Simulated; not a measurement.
One run on CrCuSe2 (R3m): cone of 15 degrees at 0 of the way from Γ to L

All numbers below come from an electronic-structure code, DFT, LDA, PAW with the program's default frozen-core files, scalar-relativistic.

Command: `dft run input.yaml --threads 2 --pin off --max-ram 6144MiB --backend cpu --events-out ev --progress --plain --runs-dir out`

```yaml
crystal:
  lattice:
    - [1.838, 1.0611697948, 6.4566666667]
    - [-1.838, 1.0611697948, 6.4566666667]
    - [0.0, -2.1223395895, 6.4566666667]
  atoms:
    - { symbol: Cr, position: [0.0, 0.0, 0.0], spin: 2.8, spin_axis: [0.25881905, 0.0, 0.96592583] }
    - { symbol: Cu, position: [0.144, 0.144, 0.144] }
    - { symbol: Se, position: [0.261, 0.261, 0.261] }
    - { symbol: Se, position: [0.739, 0.739, 0.739] }
magnetization:
  noncollinear: true
  spin_spiral: { q: [0.0, 0.0, 0.0] }
  spin_locking: { lock_directions: true }
kpoints:
  mp_grid: { grid: [8, 8, 8] }
scf:
  occupations: { method: fermi_dirac, width: 0.05 }
  lower_state_search: "off"
hamiltonian:
  xc: lda
  pseudopotentials: { kind: paw }
output:
  eigenvalues: false
```

Output:

```
Warning: magnetization.spin_spiral: disabling space-group detection — beside a Hubbard shell, its report or a lock it is not worked out which of the operations that keep the spiral keep those too, and one that does not would average them into another order's, and files of the run's orbitals state none, so no spatial operation reduces the k-mesh or symmetrises the density; of a planar spiral with n …
settings of this run that can trade accuracy for cost: output.eigenvalues: false. Do not mix this run's numbers with those of runs without the same settings; the input reference describes each key
basis.fft_grid_basis auto: the FFT boxes are laid along the combinations [[1, 0, -1], [0, 1, -1], [0, 0, 1]] of the cell's own vectors, 3.676, 3.676 and 6.797 Å long. The dense box has 30×30×48 points. Along the cell's own vectors, as sized, it would have 48×48×48, 2.56 times as many. basis.fft_grid_basis: typed keeps the cell's own vectors: state it where this run's energies or levels are differe …
Engine: dft
Pseudopotentials: kind: paw
Pseudopotential: Cr, paw, valence charge 14, recommended cutoff 420 eV (normal), Cr.paw
Pseudopotential: Cu, paw, valence charge 19, recommended cutoff 420 eV (normal), Cu.paw
Pseudopotential: Se, paw, valence charge 16, recommended cutoff 420 eV (normal), Se.paw
Functional definition: SPW92
  exchange = slater_x
  correlation = pw_c
Crystal: 4 atoms, lattice volume = 75.560 Å³
Basis set: ecut = 420 eV, 1479 PW (Γ), FFT grids on a1−a3, a2−a3, a3
Bands: 78, of which v1, the nominal top of the filled ones, is band 65 counted from 1 (64 counted from 0)
Symmetry: 1 space group operations
k-points: 512
Spin spiral: q = (0, 0, 0) of the reciprocal vectors; moments are told in the frame that turns with it, a site's in that at the site
Non-local potential: Cr, projectors of the file, l = 0: 3, l = 1: 2, l = 2: 3, l = 3: 1
Non-local potential: Cu, projectors of the file, l = 0: 3, l = 1: 2, l = 2: 3, l = 3: 1
Non-local potential: Se, projectors of the file, l = 0: 2, l = 1: 2, l = 2: 3, l = 3: 1
PAW form: soft (Blöchl's): semilocal exchange-correlation on the pseudo side does not see the compensation charge
PAW frozen core: Cr, regenerated for the run's functional, and the local potential with it (the file was generated under x = pbe(κ = 0.804, μ = 0.2195149727645171), c = pbe(β = 0.06672455060314922))
PAW frozen core: Cu, regenerated for the run's functional, and the local potential with it (the file was generated under x = pbe(κ = 0.804, μ = 0.2195149727645171), c = pbe(β = 0.06672455060314922))
PAW frozen core: Se, regenerated for the run's functional, and the local potential with it (the file was generated under x = pbe(κ = 0.804, μ = 0.2195149727645171), c = pbe(β = 0.06672455060314922))
PAW one-centre angular grid: Cr, 590 points (default); XC on 64 Gauss nodes
PAW one-centre angular grid: Cu, 590 points (default); XC on 64 Gauss nodes
PAW one-centre angular grid: Se, 590 points (default); XC on 64 Gauss nodes
Initial density: superposition of atomic densities (chi_scale 0.1, normalization cell, long waves kept (reshape's long-wave potential 0.10 eV rms))
Starting moments: Σ|m| = 2.8 μB on 1 of 4 sites
Initial wavefunctions: pseudopotential atomic-orbital guess
Functional: x = slater, c = lda
[...]
  site 2: m = (-0.0166, -0.0000, -0.0621) μB, |m| = 0.0643 μB  (R = 0.93 Å)
  site 3: m = (-0.0059, -0.0000, -0.0221) μB, |m| = 0.0229 μB  (R = 1.05 Å)
--- Magnetisation constraints (ε_frz = 1.0e-4 eV) ---
  site  kind           target                            achieved (μB)             |Δ|max (μB)  g (eV/μB)                    λ_eff  esc  ok   flags
  0     per_site_axis  ê (+0.259, +0.000, +0.966) ≥0.00  (+0.717, +0.000, +2.678)  5.44e-5      (-1.1e-4, +6.5e-5, +2.9e-5)  1.000  0    yes
Free energy (F): -20646.138987 eV
Harris-Foulkes:  -20646.138987 eV  (|F-HF|=4.09e-9)
Internal energy: -20646.134125 eV  (E = F + TS)
E sigma→0 (E₀):  -20646.136556 eV
Entropy (-TS):   -0.004862 eV (-1.216 meV/atom)
Fermi energy:    10.834523 eV
--- Per-component energies (eV) ---
  E_band       = -1422.679573
  E_kinetic    = 881.577383
  E_local      = -11451.139129  (includes V_loc(G=0)·N_el)
  E_nonlocal   = -687.601130
  E_hartree    = 5302.535401
  E_xc         = -432.444388
  E_vxc        = -487.240404  (∫ρ·V_xc dr)
  E_paw        = -6398.931987  (= ΣΔE_a)
  E_vpaw       = -283.348879  (= ΣTr[D̂ρ^β])
  E_aug_tail   = -0.000674  (compensation charges beyond the density's cutoff)
  E_constr_dc  = 0.000000  (∫m·b dr)
  E_ewald      = -7865.379111
  E_core_change = 5.249509  (= ΣΔE_core)
  E_smearing   = -0.004862  (= −TS)
  E_closure    = -0.000000  (closes the sum)
  E_penalty    = 0.000000  (constraint; not in F)
  Σ components = -20646.138987   (vs F -20646.138987, Δ=0.00e0)
settings of this run that can trade accuracy for cost: output.eigenvalues: false. Do not mix this run's numbers with those of runs without the same settings; the input reference describes each key
```

Site moments (μB): Cr1 2.77, Cu2 0.00, Se3 -0.06, Se4 -0.02. Cell moment 2.99 μB in the turning frame.

The PAW files were made with PBE; the program remakes their cores once for the run's functional and then keeps them frozen. The runs typed with the search for lower states off end where their start leads. The magnetic state is the one that this cell and start allow. It needn't be the compound's measured order, which may need a larger cell or be absent.

It took 13 min on 2 threads of Arm Neoverse V2, with other jobs on the host, peak memory 3.9 GiB.
